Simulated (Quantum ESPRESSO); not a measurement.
AlAu: equation of state with LDA

The system is AlAu.

```
CELL_PARAMETERS angstrom
3.22394 0.00000 0.00000
0.00000 3.22394 0.00000
0.00000 0.00000 3.22394
ATOMIC_POSITIONS crystal
Au 0.50000 0.50000 0.50000
Al 0.00000 0.00000 0.00000
```

The cell comes from a database or a generator and needn't be the stable form of this composition.

```
Program             : Quantum ESPRESSO 7.5
Task                : equation of state
Functional          : LDA
Potentials or basis : GBRV 1.5 LDA
Cutoff              : 612 eV
Density cutoff      : 4898 eV
k mesh              : 8 × 8 × 8
Occupations         : fermi-dirac, width 0.05 eV
Spin                : no spin polarisation
```

- Equilibrium volume: 15.62 Å³/atom (rough: see the caveat)
- Bulk modulus: 143 GPa (rough)

Energy against volume, from the lowest point:
```
volume (Å³/atom)  energy (meV/atom)
          15.749               0.00
          16.084               5.21
          16.419              15.57
          16.755              30.34
          17.090              48.73
          17.425              70.12
          17.760              94.26
```

All runs of the series together: 31 s on 2 threads of AMD EPYC 9R45 96-Core Processor (Zen 5), with other jobs on the host.

Caveat: the minimum lies near or beyond the end of the volumes run. The run has no spin-orbit coupling, so splittings on Au are missing.
